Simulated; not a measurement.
Layered crystal of MoSe2, relaxed:

```cif
data_structure
_symmetry_space_group_name_H-M 'P 1'
_symmetry_Int_Tables_number 1
_cell_length_a 6.6079
_cell_length_b 6.6079
_cell_length_c 6.6079
_cell_angle_alpha 28.765
_cell_angle_beta 28.765
_cell_angle_gamma 28.765
_cell_volume 59.08
loop_
_atom_site_label
_atom_site_type_symbol
_atom_site_fract_x
_atom_site_fract_y
_atom_site_fract_z
_atom_site_occupancy
Mo1 Mo 0.66685 0.66685 0.66685 1
Se1 Se 0.24548 0.24548 0.24548 1
Se2 Se 0.42144 0.42144 0.42144 1
```

Computed with DFT PBE+D3(BJ), scalar-relativistic, plane waves, PAW. Cutoff 420 eV; k points 12×12×12 on the computed 3-atom cell (Γ-centred); Gaussian smearing, width 0.02 eV; no spin polarisation.

(1) What does it cost to take out one layer and relax it free-standing?

Gaps are read on the k meshes alone.

Results:

(1) 35.1 meV/Å² (109 meV/atom). The layer's area changes by 0.0 %. The gap on the mesh goes from 0.80 eV to 1.56 eV. The layer is isolated along c and computed on a 12×12×1 mesh.

The reference crystal is a form of MoSe2, which isn't its usual structure.

Cost: of two of the runs behind this (PBE+D3(BJ) cell relaxation; inputs of 3 atoms), the shorter needed 6.3 s of wall time and the longer 42 s, on 1 to 4 threads of AMD EPYC 9R45 (Zen 5) or Arm Neoverse V2. The hosts were shared, so the times are rough. The program was a development build.
